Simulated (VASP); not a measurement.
# Al2O3 (R3m) in VASP: notebook, part 3 of 4

VASP 6.6.1. The steps go on from the part before.

### Step 4. Band structure, r2SCAN

File INCAR:

```
SYSTEM = Al2O3
PREC = Accurate
ENCUT = 520
EDIFF = 1E-6
ISMEAR = 0
SIGMA = 0.02
LREAL = .FALSE.
LASPH = .TRUE.
NELM = 80
ALGO = Normal
ISIF = 2
LWAVE = .FALSE.
LCHARG = .FALSE.
METAGGA = R2SCAN
LMIXTAU = .TRUE.
KPAR = 2
```

File KPOINTS:

```
regular mesh
0
G
  10 10 10
  0 0 0
```

File POSCAR:

```
Al2O3
1.0
    1.5008432480      0.8665122532      5.7667137800
   -1.5008432480      0.8665122532      5.7667137800
    0.0000000000     -1.7330245065      5.7667137800
Al O
2 3
Direct
    0.3067396100      0.3067396100      0.3067396100
    0.8070612800      0.8070612800      0.8070612800
    0.1934948100      0.1934948100      0.1934948100
    0.4178758700      0.4178758700      0.4178758700
    0.9718274100      0.9718274100      0.9718274100
```

File KPOINTS_OPT:

```
path GLB1,BZGX,QFP1Z,LP
10
line-mode
reciprocal
 0.0000000000  0.0000000000  0.0000000000  G
 0.5000000000  0.0000000000  0.0000000000  L

 0.5000000000  0.0000000000  0.0000000000  L
 0.5000000000  0.1817189146 -0.1817189146  B1

 0.8182810854  0.5000000000  0.1817189146  B
 0.5000000000  0.5000000000  0.5000000000  Z

 0.5000000000  0.5000000000  0.5000000000  Z
 0.0000000000  0.0000000000  0.0000000000  G

 0.0000000000  0.0000000000  0.0000000000  G
 0.3408594573  0.0000000000 -0.3408594573  X

 0.6591405427  0.3408594573  0.0000000000  Q
 0.5000000000  0.5000000000  0.0000000000  F

 0.5000000000  0.5000000000  0.0000000000  F
 0.6591405427  0.6591405427  0.1817189146  P1

 0.6591405427  0.6591405427  0.1817189146  P1
 0.5000000000  0.5000000000  0.5000000000  Z

 0.5000000000  0.0000000000  0.0000000000  L
 0.8182810854  0.3408594573  0.3408594573  P
```

Potentials or basis: VASP PAW PBE potentials, release 64 (Al, O).

Started as:

```
$ cat potpaw_PBE.64/Al/POTCAR potpaw_PBE.64/O/POTCAR > POTCAR
$ mpirun -np 2 vasp_std > vasp.out
```

OUTCAR:

```text
SYSTEM = Al2O3
   PREC = Accurate
   ENCUT = 520
   EDIFF = 1E-6
   ISMEAR = 0
   LREAL = .FALSE.
   LASPH = .TRUE.
   NELM = 80
   ISIF = 2
   METAGGA = R2SCAN

 ion  position               nearest neighbor table
   1  0.307  0.307  0.307-   5 1.73   5 1.73   5 1.73   4 1.92   3 1.96   2 3.36   2 3.36   2 3.36

   2  0.807  0.807  0.807-   3 1.96   3 1.96   3 1.96   4 1.98   4 1.98   4 1.98   1 3.36   1 3.36
                             1 3.36
   3  0.193  0.193  0.193-   1 1.96   2 1.96   2 1.96   2 1.96
   4  0.418  0.418  0.418-   1 1.92   2 1.98   2 1.98   2 1.98
   5  0.972  0.972  0.972-   1 1.73   1 1.73   1 1.73

  LATTYP: Found a trigonal (rhomboedric) cell.
 ALAT       =     6.0214916558
 COS(alpha) =     0.8757511181

  Lattice vectors:

 A1 = (   1.5008432480,   0.8665122532,   5.7667137800)
 A2 = (  -1.5008432480,   0.8665122532,   5.7667137800)
 A3 = (   0.0000000000,  -1.7330245065,   5.7667137800)

Analysis of symmetry for initial positions (statically):
=====================================================================
 Subroutine PRICEL returns:
 Original cell was already a primitive cell.

 Routine SETGRP: Setting up the symmetry group for a
 trigonal (rhombohedral) supercell.

 Subroutine GETGRP returns: Found  6 space group operations
 (whereof  6 operations were pure point group operations)
 out of a pool of 12 trial point group operations.

The static configuration has the point symmetry C_3v.

Analysis of symmetry for dynamics (positions and initial velocities):
=====================================================================
 Subroutine PRICEL returns:
 Original cell was already a primitive cell.

 Routine SETGRP: Setting up the symmetry group for a
 trigonal (rhombohedral) supercell.

 Subroutine GETGRP returns: Found  6 space group operations
 (whereof  6 operations were pure point group operations)
 out of a pool of 12 trial point group operations.

The dynamic configuration has the point symmetry C_3v.

 Subroutine INISYM returns: Found  6 space group operations
 (whereof  6 operations are pure point group operations),
 and found     1 'primitive' translations

----------------------------------------------------------------------------------------

                                     Primitive cell

  volume of cell :      44.9976

  direct lattice vectors                    reciprocal lattice vectors
     1.500843248  0.866512253  5.766713780     0.333146050  0.192341962  0.057802996
    -1.500843248  0.866512253  5.766713780    -0.333146050  0.192341962  0.057802996
     0.000000000 -1.733024507  5.766713780     0.000000000 -0.384683923  0.057802996

  length of vectors
     6.021491656  6.021491656  6.021491656     0.389002452  0.389002452  0.389002452

  position of ions in fractional coordinates (direct lattice)
     0.306739610  0.306739610  0.306739610
     0.807061280  0.807061280  0.807061280
     0.193494810  0.193494810  0.193494810
     0.417875870  0.417875870  0.417875870
     0.971827410  0.971827410  0.971827410

  ion indices of the primitive-cell ions
   primitive index   ion index
                 1           1
[... 33 lines left out ...]
  0.000000  0.000000  0.000000      1.000000
  0.100000  0.000000  0.000000      6.000000
  0.200000  0.000000  0.000000      6.000000
  0.300000 -0.000000  0.000000      6.000000
  0.400000 -0.000000  0.000000      6.000000
  0.500000 -0.000000  0.000000      3.000000
[... 16 lines left out ...]
  0.300000  0.300000  0.000000      6.000000
  0.400000  0.300000  0.000000     12.000000
 [... further k-points ...]
   k-points           NKPTS =    116   k-points in BZ     NKDIM =    116   number of bands    NBANDS=     16
   number of dos      NEDOS =    301   number of ions     NIONS =      5
   total plane-waves  NPLWV = 110592
   dimension x,y,z NGX =    48 NGY =   48 NGZ =   48
   dimension x,y,z NGXF=    96 NGYF=   96 NGZF=   96
   ions per type =               2   3
   NGX,Y,Z   is equivalent  to a cutoff of  13.25, 13.25, 13.25 a.u.
   NGXF,Y,Z  is equivalent  to a cutoff of  26.50, 26.50, 26.50 a.u.
 SYSTEM =  Al2O3
   PREC   = accura    normal or accurate (medium, high low for compatibility)
   ISTART =      0    job   : 0-new  1-cont  2-samecut
   ICHARG =      2    charge: 1-file 2-atom 10-const
   ISPIN  =      1    spin polarized calculation?
   LNONCOLLINEAR =      F non collinear calculations
   LSORBIT =      F    spin-orbit coupling
   LASPH  =      T    aspherical Exc in radial PAW
   ENCUT  =  520.0 eV  38.22 Ry    6.18 a.u.  11.20 11.20 11.20*2*pi/ulx,y,z
   NELM   =     80;   NELMIN=  2; NELMDL= -5     # of ELM steps
   EDIFF  = 0.1E-05   stopping-criterion for ELM
   LREAL  =      F    real-space projection
   EDIFFG = 0.1E-04   stopping-criterion for IOM
   NSW    =      0    number of steps for IOM
   IBRION =     -1    ionic relax: 0-MD 1-quasi-New 2-CG
   NFREE  =      0    steps in history (QN), initial steepest desc. (CG)
   ISIF   =      2    stress and relaxation
   ISYM   =      2    0-nonsym 1-usesym 2-fastsym
   POTIM  = 0.5000    time-step for ionic-motion
   TEBEG  =    0.0;   TEEND  =   0.0 temperature during run
   PSTRESS=    0.0 pullay stress
   NELECT =      24.0000    total number of electrons
   NUPDOWN=      -1.0000    fix difference up-down
   EMIN   =  10.00;   EMAX   =-10.00  energy-range for DOS
   EFERMI =   0.00;   METHOD = LEGACY
   ISMEAR =     0;   SIGMA  =   0.02  broadening in eV -4-tet -1-fermi 0-gaus
   EFERMI_NEDOS =   21; number of points for ismear=-14 and -15
   IALGO  =     38    algorithm
   IMIX   =      4    mixing-type and parameters
     AMIX     =   0.40;   BMIX     =  1.00
     AMIX_MAG =   1.60;   BMIX_MAG =  1.00
  volume/ion in A,a.u.               =       9.00        60.73
  Fermi-wavevector in a.u.,A,eV,Ry     =   1.327645  2.508886 23.982196  1.762642
  Thomas-Fermi vector in A             =   2.456942
   LORBIT       =      0    0 simple, 1 ext, 2 COOP (PROOUT), +10 PAW based schemes
   METAGGA = R2SCAN    functional components
   LHFCALC =     F    Hartree Fock is set to
   AEXX    =    0.0000 exact exchange contribution
   IVDW    =     0    specifies the selected vdW correction
   LEPSILON=     F    determine dielectric tensor
   LRPA    =     F    only Hartree local field effects (RPA)
 non-spin polarized calculation
 Gauss-broadening in eV      SIGMA  =   0.02
  energy-cutoff  :      520.00
  volume of cell :       45.00
 maximum number of plane-waves:      1236
 NGX is ok and might be reduce to    48
   NGX = 23   NGY = 23   NGZ = 23

 number of electron      24.0000000 magnetization

 Free energy of the ion-electron system (eV)
  ---------------------------------------------------
  ext. energy  EPLUGINS =         0.00000000
  ---------------------------------------------------
  free energy    TOTEN  =       -47.59110436 eV

  energy without entropy =      -47.59110436  energy(sigma->0) =      -47.59110436

 E-fermi :   6.1013     XC(G=0): -11.8812

 val. band max:        5.9427398413   @ k =   0.0000   0.0000   0.0000
 cond. band min:      11.0383334376   @ k =   0.0000   0.0000   0.0000
 fundamental gap:      5.0955935963
 Fermi energy:         6.1012512462

 k-point     1 :       0.0000    0.0000    0.0000
  band No.  band energies     occupation
      1     -14.8986      2.00000
      2     -13.1278      2.00000
      3     -11.9740      2.00000
      4       0.8606      2.00000
      5       1.4134      2.00000
      6       1.9514      2.00000
[... 433 lines left out ...]
      3     -11.7299      2.00000
      4      -0.9511      2.00000
      5       0.3186      2.00000
      6       0.7653      2.00000
[... 8 lines left out ...]
     15      16.0902      0.00000
     16      18.4549      0.00000

 [... further k-points ...]

------------------------ aborting loop because EDIFF is reached ----------------------------------------

  FORCE on cell =-STRESS in cart. coord.  units (eV):
  Direction    XX          YY          ZZ          XY          YZ          ZX
  --------------------------------------------------------------------------------------
  -------------------------------------------------------------------------------------
  Total        0.0777900      0.0777900      0.1552856      0.0000000     -0.0000000      0.0000000
  in kB        2.7697757      2.7697757      5.5290714      0.0000000     -0.0000000      0.0000000
  external PRESSURE =       3.6895409 kB  Pullay stress =       0.0000000 kB

 VOLUME and BASIS-vectors are now :
 -----------------------------------------------------------------------------
  energy-cutoff  :      520.00
  volume of cell :       45.00
      direct lattice vectors                 reciprocal lattice vectors
     1.500843248  0.866512253  5.766713780     0.333146050  0.192341962  0.057802996
    -1.500843248  0.866512253  5.766713780    -0.333146050  0.192341962  0.057802996
     0.000000000 -1.733024507  5.766713780     0.000000000 -0.384683923  0.057802996

 POSITION                                       TOTAL-FORCE (eV/Angst)
 -----------------------------------------------------------------------------------
      0.00000     -0.00000      5.30664         0.000000      0.000000     -0.000498
      0.00000     -0.00000     13.96227         0.000000      0.000000     -0.024175
      0.00000     -0.00000      3.34749         0.000000     -0.000000      0.019964
      0.00000     -0.00000      7.22931         0.000000      0.000000     -0.003722
      0.00000     -0.00000     16.81275         0.000000     -0.000000      0.008431
 -----------------------------------------------------------------------------------
    total drift:                               -0.000000     -0.000000      0.009564

  FREE ENERGIE OF THE ION-ELECTRON SYSTEM (eV)
  ---------------------------------------------------
  free  energy   TOTEN  =       -47.5911043581 eV

  energy  without entropy=      -47.5911043581  energy(sigma->0) =      -47.59110436
```

It took 11 min on 2 MPI ranks of Intel Xeon Platinum 8488C (Sapphire Rapids), shared host; peak memory 0.42 GiB.

What came out:

| Quantity | Value |
| --- | --- |
| Free energy | -47.5911 eV |
| Pressure | 0.4 GPa |
| Largest force | 0.024 eV/Å |
| Band gap on the k mesh | 5.10 eV, direct |
| Band gap along the path | 5.10 eV, direct |

Forces in eV/Å, atoms in the order of the input:
```
Al   0.000  0.000  0.000
Al   0.000  0.000 -0.024
O    0.000  0.000  0.020
O    0.000  0.000 -0.004
O    0.000  0.000  0.008
```

Stress tensor (GPa, compression positive):
```
0.28 0.00 0.00
0.00 0.28 0.00
0.00 0.00 0.55
```

Levels at the corners of the path, in eV from the valence-band top:
```csv
point,band 10,band 11,band 12,band 13,band 14,band 15
Γ,-1.03,-1.03,0.00,5.10,8.59,8.76
L,-2.36,-1.17,-0.92,7.76,9.04,10.59
L,-2.36,-1.17,-0.92,7.76,9.04,10.59
B1,-2.28,-1.50,-0.90,8.92,10.85,11.32
B,-2.28,-1.50,-0.90,8.92,10.85,11.32
Z,-1.80,-1.09,-1.09,6.53,7.33,8.60
Z,-1.80,-1.09,-1.09,6.53,7.33,8.60
Γ,-1.03,-1.03,0.00,5.10,8.59,8.76
Γ,-1.03,-1.03,0.00,5.10,8.59,8.76
X,-2.10,-1.63,-0.90,8.93,10.84,11.33
Q,-2.10,-1.63,-0.90,8.93,10.84,11.33
F,-2.40,-1.46,-1.21,7.56,9.13,10.17
F,-2.40,-1.46,-1.21,7.56,9.13,10.17
P1,-1.87,-1.38,-1.22,7.60,9.12,10.29
P1,-1.87,-1.38,-1.22,7.60,9.12,10.29
Z,-1.80,-1.09,-1.09,6.53,7.33,8.60
L,-2.36,-1.17,-0.92,7.76,9.04,10.59
P,-1.87,-1.38,-1.22,7.60,9.12,10.29
```

Caveat: the PAW data sets were made with another functional, which shifts forces and pressure a little. r2SCAN opens gaps a little over a GGA but as a rule still falls short of measured ones.

(Continued in part 4 of 4.)
